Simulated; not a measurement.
Level of theory: DFT PBE, scalar-relativistic, plane waves, PAW. All cells share a 420 eV cutoff and Γ-centred k meshes spaced at most about 0.3 Å⁻¹ (about 0.25 or finer for metals, 2π included). Spin is collinear in cells that carry moments; the others ran without spin or lost their moments.

All energies are static (0 K, no zero-point motion).

Two relaxed structures of RuBr₃:

A. (no moments)

```yaml
crystal:
  lattice:
    - [7.10407, 0.00000, 0.00000]
    - [-3.55203, 6.15230, 0.00000]
    - [0.00000, 0.00000, 5.91329]
  atoms:
    - { symbol: Ru, position: [0.00000, 0.00000, 0.00000] }
    - { symbol: Ru, position: [0.00000, 0.00000, 0.50000] }
    - { symbol: Br, position: [0.00000, 0.28524, 0.25000] }
    - { symbol: Br, position: [0.71476, 0.00000, 0.75000] }
    - { symbol: Br, position: [0.00000, 0.71476, 0.75000] }
    - { symbol: Br, position: [0.28524, 0.00000, 0.25000] }
    - { symbol: Br, position: [0.71476, 0.71476, 0.25000] }
    - { symbol: Br, position: [0.28524, 0.28524, 0.75000] }
```

B. (parallel moments up to 3.1 μB)

```yaml
crystal:
  lattice:
    - [5.76334, 0.00000, 0.00000]
    - [0.00000, 5.76334, 0.00000]
    - [0.00000, 0.00000, 5.76334]
  atoms:
    - { symbol: Ru, position: [0.00000, 0.00000, 0.00000] }
    - { symbol: Ru, position: [0.50000, 0.50000, 0.50000] }
    - { symbol: Br, position: [0.00000, 0.50000, 0.25000] }
    - { symbol: Br, position: [0.00000, 0.50000, 0.75000] }
    - { symbol: Br, position: [0.25000, 0.00000, 0.50000] }
    - { symbol: Br, position: [0.75000, 0.00000, 0.50000] }
    - { symbol: Br, position: [0.50000, 0.75000, 0.00000] }
    - { symbol: Br, position: [0.50000, 0.25000, 0.00000] }
```

**Question.** Which would you expect to be lower, and how large is the difference?

**Answer.** A is lower, by 1.15 eV/atom. A has space group P6_3/mcm (No. 193), 32.3 Å³/atom and no gap on its mesh; B has space group Pm-3n (No. 223), 23.9 Å³/atom and no gap. Counting Br atoms around Ru (those within 1.25 times the shortest such distance or 1.15 times the sum of covalent radii, 1.27 where that leaves under three; the shortest distance is added where it exceeds 1.18 times the sum of covalent radii), A has Ru 6 and B has Ru 12 from 3.2 Å. Their magnetic states differ too. Origin: A, reached from a measured cell (COD), among other starts; B, invented.

Weakly bound directions are ill-defined at this level, which has no dispersion term (P6_3/mcm), and this can change margins and order among such cells. Another magnetic order may lie lower. Cells relaxed within their symmetry can be saddle points.
